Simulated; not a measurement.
The system is BW.

```
CELL_PARAMETERS angstrom
1.58091 -4.24112 0.00000
1.58091 4.24112 0.00000
0.00000 0.00000 3.09513
ATOMIC_POSITIONS crystal
W 0.14461 0.85539 0.25000
W 0.85539 0.14461 0.75000
B 0.43898 0.56102 0.25000
B 0.56102 0.43898 0.75000
```

The cell comes from a database or a generator and needn't be the stable form of this composition.

* Program: an electronic-structure code
* Task: single point
* Functional: PBE
* Potentials or basis: built-in PAW
* Cutoff: 420 eV (not typed: the program's choice for these potentials)
* k mesh: 9 × 9 × 9
* Occupations: fermi-dirac, width 0.05 eV
* Spin: no spin polarisation

On this cell: pressure 3.9 GPa; largest force 0.025 eV/Å; band gap on the k mesh none (metal or under the smearing width).

The same run follows on a disturbed copy (atoms moved at random, drawn with an rms of 0.05 Å):

```
W B
1.0
     1.58091   -4.24112    0.00000
     1.58091    4.24112    0.00000
     0.00000    0.00000    3.09513
W B
2 2
Cartesian
  1.5908 2.9973 0.7898
  1.5535 -3.0682 2.3083
  1.5791 0.4827 0.7685
  1.5358 -0.4699 2.2857
```

Q: What does the disturbed cell give?

A: The energy (extrapolated to zero smearing) moves by +21.8 meV/atom; pressure 5.6 GPa; largest force 1.255 eV/Å; band gap on the k mesh none (metal or under the smearing width).

Forces on the atoms (eV/Å):
```
W   -0.553 -0.360 -0.543
W    0.186  1.102  0.198
B   -0.131  0.261 -0.220
B    0.498 -1.003  0.565
```

Stress tensor (GPa, compression positive):
```
 5.46 -0.23  0.43
-0.23  7.69  0.37
 0.43  0.37  3.72
```

Timing: of two timed runs behind this (PBE single point; inputs of 4 atoms), the shorter needed 4 s of wall time and the longer 21 s, on 2 threads of Arm Neoverse V1. Launch command: `dft run input.yaml --threads 2 --pin off --max-ram 5120MiB --backend cpu --events-out ev --progress --plain --runs-dir out`. The hosts were shared, so the times are rough. The program was a development build.
